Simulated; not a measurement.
Geometry optimisation: input, command and trajectory.

```yaml
crystal:
  lattice:
    - [-1.5965, 1.5965, 2.1335]
    - [1.5965, -1.5965, 2.1335]
    - [1.5965, 1.5965, -2.1335]
  atoms:
    - { symbol: Ti, position: [0.0, 0.0, 0.0] }
    - { symbol: H, position: [0.75, 0.25, 0.5] }
    - { symbol: H, position: [0.25, 0.75, 0.5] }
basis:
  ecutwfc: 420
kpoints:
  mp_grid: { grid: [16, 16, 16] }
hamiltonian:
  xc: pbe
scf:
  occupations: { method: gaussian, width: 0.1 }
output:
  forces: true
  stress: true
  eigenvalues: true
relax:
  adjacent_minimum: "off"
  f_tol: 0.02
  max_steps: 70
  cell: { stress_tol: 0.1 }
```

```bash
dft run input.yaml --threads 2 --pin off --max-ram 5120MiB --backend cpu --events-out ev --progress --plain --runs-dir out
```

Method: DFT PBE, scalar-relativistic, plane waves, PAW.

Of 5 frames 5 are shown, positions in Å and forces in eV/Å; the SCF threshold varies from step to step. Steps run on the plane waves of an earlier cell, with a Pulay correction in the pressure. The basis is chosen afresh for the last frame, the zero of the energies, and can be on the way; energy and pressure step there, also at an unchanged geometry.

```xyz
3
Lattice="-1.5965 1.5965 2.1335 1.5965 -1.5965 2.1335 1.5965 1.5965 -2.1335" Properties=species:S:1:pos:R:3:forces:R:3 pbc="T T T" step=1 free_energy_over_end_meV_per_atom=0.40 pressure_GPa=-1.03
Ti    0.0000    0.0000    0.0000    0.0000    0.0000    0.0000
H     0.0000    1.5965    1.0668    0.0000    0.0000    0.0000
H     1.5965    0.0000    1.0668    0.0000    0.0000    0.0000
3
Lattice="-1.5952 1.5952 2.1140 1.5952 -1.5952 2.1140 1.5952 1.5952 -2.1140" Properties=species:S:1:pos:R:3:forces:R:3 pbc="T T T" step=2 free_energy_over_end_meV_per_atom=0.00 pressure_GPa=0.41
Ti    0.0000    0.0000    0.0000    0.0000    0.0000    0.0000
H     0.0000    1.5952    1.0570    0.0000    0.0000    0.0000
H     1.5952    0.0000    1.0570    0.0000    0.0000    0.0000
3
Lattice="-1.5996 1.5996 2.1060 1.5996 -1.5996 2.1060 1.5996 1.5996 -2.1060" Properties=species:S:1:pos:R:3:forces:R:3 pbc="T T T" step=3 free_energy_over_end_meV_per_atom=-0.07 pressure_GPa=0.12
Ti    0.0000    0.0000    0.0000    0.0000    0.0000    0.0000
H     0.0000    1.5996    1.0530    0.0000    0.0000    0.0000
H     1.5996    0.0000    1.0530    0.0000    0.0000    0.0000
3
Lattice="-1.6015 1.6015 2.1023 1.6015 -1.6015 2.1023 1.6015 1.6015 -2.1023" Properties=species:S:1:pos:R:3:forces:R:3 pbc="T T T" step=4 free_energy_over_end_meV_per_atom=-0.07 pressure_GPa=0.00
Ti    0.0000    0.0000    0.0000    0.0000    0.0000    0.0000
H     0.0000    1.6015    1.0512    0.0000    0.0000    0.0000
H     1.6015    0.0000    1.0512    0.0000    0.0000    0.0000
3
Lattice="-1.6015 1.6015 2.1023 1.6015 -1.6015 2.1023 1.6015 1.6015 -2.1023" Properties=species:S:1:pos:R:3:forces:R:3 pbc="T T T" step=5 free_energy_over_end_meV_per_atom=0.00 pressure_GPa=0.00
Ti    0.0000    0.0000    0.0000    0.0000    0.0000    0.0000
H     0.0000    1.6015    1.0512    0.0000    0.0000    0.0000
H     1.6015    0.0000    1.0512    0.0000    0.0000    0.0000
```

It took 16 s on 2 threads of Arm Neoverse V1 (shared host), peak memory 0.39 GiB.